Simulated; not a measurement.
## Strain response of Si

These are results of DFT PBEsol, scalar-relativistic, plane waves, PAW, not measurements. (420 eV cutoff, 10×10×8 k-mesh, Gaussian smearing of 0.02 eV, no spin polarisation)

Starting point, cell and atoms relaxed:

```
CELL_PARAMETERS angstrom
2.71692 2.71692 0.00000
-2.71692 2.71692 0.00000
0.00000 0.00000 5.43383
ATOMIC_POSITIONS crystal
Si 0.00000 0.50000 0.25000
Si 0.00000 0.00000 0.50000
Si 0.50000 0.00000 0.75000
Si 0.50000 0.50000 0.00000
```

Deformation: all cell vectors scaled alike, the atoms relaxed, all within the symmetry that the strain leaves. Energies are extrapolated to zero smearing. Gaps are Kohn–Sham gaps over the whole zone.

```tsv
strain (%)	ΔE (meV/atom)	a (Å)	b (Å)	c (Å)	gap (eV)
-6.0	231.1	3.612	3.612	5.108	0.07
-4.0	96.1	3.689	3.689	5.216	0.22
-2.0	22.5	3.765	3.765	5.325	0.35
+0.0	0.0	3.842	3.842	5.434	0.46
+2.0	19.9	3.919	3.919	5.543	0.56
+4.0	74.3	3.996	3.996	5.651	0.65
+6.0	156.6	4.073	4.073	5.760	0.73
```

(1) What stiffness (1/V) d²E/dε² at zero strain does a cubic fit over all points give?

(2) How fast does the gap move with strain on either side?

Results:

(1) A cubic fit gives (1/V) d²E/dε² = 861 GPa at zero strain (nine times the bulk modulus at fixed shape).

(2) 57 meV per percent on the compressed side and 50 meV per percent on the stretched side.

Cost: 14 of the runs behind this (inputs of 4 atoms) took 3.3 to 10 s of wall time each (median 6.7 s), on one thread of AMD EPYC 7B13 (Zen 3). Launch command: `dft run input.yaml --threads 1 --pin off --max-ram 2560MiB --backend cpu --events-out ev --progress --plain --runs-dir out`. The hosts were shared with other jobs. The program was a development build.
